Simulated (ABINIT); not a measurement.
Runs of ABINIT 10.8.3 (patched build) on BeSe. It takes space group F-43m (No. 216, cubic). Conventional cell: a = 5.070 Å, b = 5.070 Å, c = 5.070 Å, α = 90.00°, β = 90.00°, γ = 90.00°. Se (site symmetry -43m) is surrounded by 4 Be at 2.20 Å. Around Be (site symmetry -43m) lie 4 Se at 2.20 Å. 

```tsv
task	level	potentials or basis	cutoff (eV)	fine-grid cutoff	gap on the mesh (eV)	pressure (GPa)
band structure	TB-mBJ	JTH PAW LDA v2.0	626	1224.51 eV	3.59	-
band structure	PBE	JTH PAW PBE v2.0	517	1034.03 eV	2.61	5.4
band structure	r2SCAN	JTH PAW PBE v2.0	626	1224.51 eV	3.07	(b)
band structure	PBEsol	JTH PAW PBE v2.0	517	1034.03 eV	2.46	(a)
```

Alike in all rows: no spin polarisation; cell as given; k mesh 9 × 9 × 9; smearing fermi-dirac 0.05 eV.

Problem. Fill in the values left out.

Solution. (a) 3.0; (b) 4.7.

Caveats: the PAW data sets were made with another functional, which shifts forces and pressure a little (some runs); the mesh misses the band edges, which the band path finds closer together (some runs); the constant c of TB-mBJ comes from the pseudo density here, which moves gaps by up to 0.3 eV between sets of potentials (some runs).

A k mesh can miss the band edges, and the runs leave out spin-orbit coupling on Se.

Wall times with 2 atoms in the input: PBE band structure, 31 s; PBEsol band structure, 33 s; r2SCAN band structure, 2.3 min; TB-mBJ band structure, 3.7 min. They ran on one thread of Arm Neoverse V2. Launch command: `abinit run.abi > log 2>&1`. Each time covers all that its run computed. The hosts were shared with other jobs, which can slow a run.
